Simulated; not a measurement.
# Ca4Sb2O: a relaxation, part 3 of 3

The task: find the equilibrium cell of Ca4Sb2O.

DFT PBE, scalar-relativistic, plane waves, PAW. Earlier steps stand in the parts before.

## Step 4: Changed: ecutrho_ratio 8, mp_grid.grid [3, 3, 3]

input.yaml

```yaml
crystal:
  lattice:
    - [-2.3506145454, 2.3506145454, 8.1866617531]
    - [2.3506145454, -2.3506145454, 8.1866617531]
    - [2.3506145454, 2.3506145454, -8.1866617531]
  atoms:
    - { symbol: Ca, position: [0.5, 0.0, 0.5] }
    - { symbol: Ca, position: [0.0, 0.5, 0.5] }
    - { symbol: Ca, position: [0.3346070472, 0.3346070472, 0.0] }
    - { symbol: Ca, position: [0.6653929528, 0.6653929528, 0.0] }
    - { symbol: Sb, position: [0.1394840637, 0.1394840637, 0.0] }
    - { symbol: Sb, position: [0.8605159363, 0.8605159363, 0.0] }
    - { symbol: O, position: [0.5, 0.5, 0.0] }
basis:
  ecutwfc: 420
  ecutrho_ratio: 8
kpoints:
  mp_grid: { grid: [3, 3, 3] }
hamiltonian:
  xc: pbe
scf:
  occupations: { method: gaussian, width: 0.02 }
output:
  forces: true
  eigenvalues: true
  stress: true
```

On the command line:

```bash
dft run input.yaml --threads 4 --pin off --max-ram 9216MiB --backend cpu --events-out ev --progress --plain --runs-dir out
```

The log of the run (excerpt; [...] marks lines left out):

```text
Warning: RAYON_NUM_THREADS=4 ignored (pool sized by the plan → 4); use --threads N
[...]
Pseudopotentials: kind: paw
Pseudopotential: Ca, paw, valence charge 10, recommended cutoff 420 eV (normal), Ca.paw
Pseudopotential: Sb, paw, valence charge 15, recommended cutoff 420 eV (normal), Sb.paw
Pseudopotential: O, paw, valence charge 6, recommended cutoff 420 eV (normal), O.paw
Functional definition: PBE
[...]
Crystal: 7 atoms, lattice volume = 180.938 Å³
[...]
  atom   4  Ca    -0.00000000     0.00000000     0.01054725
  atom   5  Sb     0.00000000     0.00000000    -0.03244222
  atom   6  Sb     0.00000000     0.00000000     0.03244222
  atom   7  O      0.00000000     0.00000000     0.00000000
[...]
--- Stress (GPa, compression-positive) ---
        0.238411       0.000000       0.000000
        0.000000       0.238411       0.000000
        0.000000      -0.000000      -0.200422
  P = ⅓ Tr σ = 0.0921 GPa (0.921 kbar)
--- Band table (eV; the first three rows and the last of 6) ---
[...]
```

It took 1.4 s on 4 threads of Arm Neoverse V1, shared host; peak memory 0.6 GiB.

| run | ending | energy change | pressure (GPa) | gap (eV) | force (eV/Å) | cycles | time |
| --- | --- | --- | --- | --- | --- | --- | --- |
| step 3 | converged | 0 | 0.0 | 0.92 | 0.00 | - | 44 s |
| variant | converged | +17.4 meV/atom | 0.1 | 0.97 | 0.03 | 8 | 1.4 s |

Changing the numerical grids and k-point mesh moves the energy by +17.4 meV/atom, and the gap on the mesh goes from 0.92 to 0.97 eV and the largest force goes from 0.00 to 0.03 eV/Å. Of the settings changed, the mesh is the one that moves energies this far. A gap read on a mesh depends on which points the mesh holds, and a coarse mesh shifts the density too. These settings are too coarse to quote as the system's properties.

## Step 5: What came out

What follows sums up all 3 parts. Changes of volume or cell count from the first structure of part 1.

```
                                                                 quantity                                                                                                         value
                                              relaxed cell (conventional)                                    a = 4.701 Å, b = 4.701 Å, c = 16.373 Å, α = 90.00°, β = 90.00°, γ = 90.00°
                                                     space group (0.01 Å)                                                                                              I4/mmm (No. 139)
                                                                   volume                                                                                                 25.85 Å³/atom
  formation energy (elements from runs with the same settings, not shown)                                                                                                 -1.63 eV/atom
                                                          gap on the mesh                                                                                                       0.92 eV
step 4, run with ecutrho_ratio 8, mp_grid.grid [3, 3, 3] (against step 3)  +17.4 meV/atom; the gap on the mesh goes from 0.92 to 0.97 eV; the largest force goes from 0.00 to 0.03 eV/Å
```

In words: The relaxed volume is 1.2 % larger than at the start. PBE usually gives cells somewhat too large. Spin-orbit coupling is left out, which matters for the bands of Sb.

These are semilocal Kohn-Sham gaps, which aren't the measured quantity. Such gaps usually fall short of the measured ones; spin-orbit coupling, left out here, narrows gaps with Sb, so the two errors partly cancel.
